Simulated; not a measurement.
The system is CdHg2Te4.

```
Hg Te Cd
1.0
     4.32786    0.00000    0.00000
     0.00000    4.32786    0.00000
     0.00000    0.00000   11.77030
Hg Te Cd
2 4 1
Direct
  0.00000 0.50000 0.73829
  0.50000 0.00000 0.26171
  0.00000 0.00000 0.00000
  0.50000 0.50000 0.00000
  0.00000 0.50000 0.33071
  0.50000 0.00000 0.66929
  0.50000 0.50000 0.50000
```

The cell comes from a database or a generator and needn't be the stable form of this composition.

- Program: an electronic-structure code
- Task: single point
- Functional: PBE
- Potentials or basis: built-in PAW
- Cutoff: 420 eV (not typed: the program's choice for these potentials)
- k mesh: 6 × 6 × 3
- Occupations: fermi-dirac, width 0.05 eV
- Spin: no spin polarisation

On this cell: pressure 0.1 GPa; largest force 0.029 eV/Å; band gap on the k mesh none (metal or under the smearing width).

The same run follows on a disturbed copy (atoms moved at random, drawn with an rms of 0.05 Å):

```
Hg Te Cd
1.0
     4.32786    0.00000    0.00000
     0.00000    4.32786    0.00000
     0.00000    0.00000   11.77030
Hg Te Cd
2 4 1
Direct
  0.00274 0.49732 0.73665
  0.49924 0.99235 0.25864
  0.00023 0.98730 0.99651
  0.48704 0.49994 0.00053
  0.99534 0.49796 0.33302
  0.48952 0.99821 0.67061
  0.49033 0.50680 0.49832
```

Question: What changes?

Answer: The energy (extrapolated to zero smearing) moves by +2.8 meV/atom; pressure 0.2 GPa; largest force 0.306 eV/Å; band gap on the k mesh none (metal or under the smearing width).

Forces in eV/Å, atoms in the order of the input:
```
Hg  -0.105  0.005 -0.041
Hg  -0.009  0.053  0.026
Te  -0.217  0.203 -0.026
Te   0.209 -0.208  0.081
Te  -0.029 -0.040 -0.109
Te   0.098  0.033 -0.056
Cd   0.052 -0.047  0.125
```

Stress tensor (GPa, compression positive):
```
 0.42  0.00  0.06
 0.00  0.21  0.06
 0.06  0.06 -0.14
```

Of two timed runs behind this (PBE single point; inputs of 7 atoms), the shorter needed 8.2 s of wall time and the longer 23 s, on 4 threads of Arm Neoverse V1. Launch command: `dft run input.yaml --threads 4 --pin off --max-ram 10240MiB --backend cpu --events-out ev --progress --plain --runs-dir out`. The hosts were shared, so the times are rough. The program was a development build.
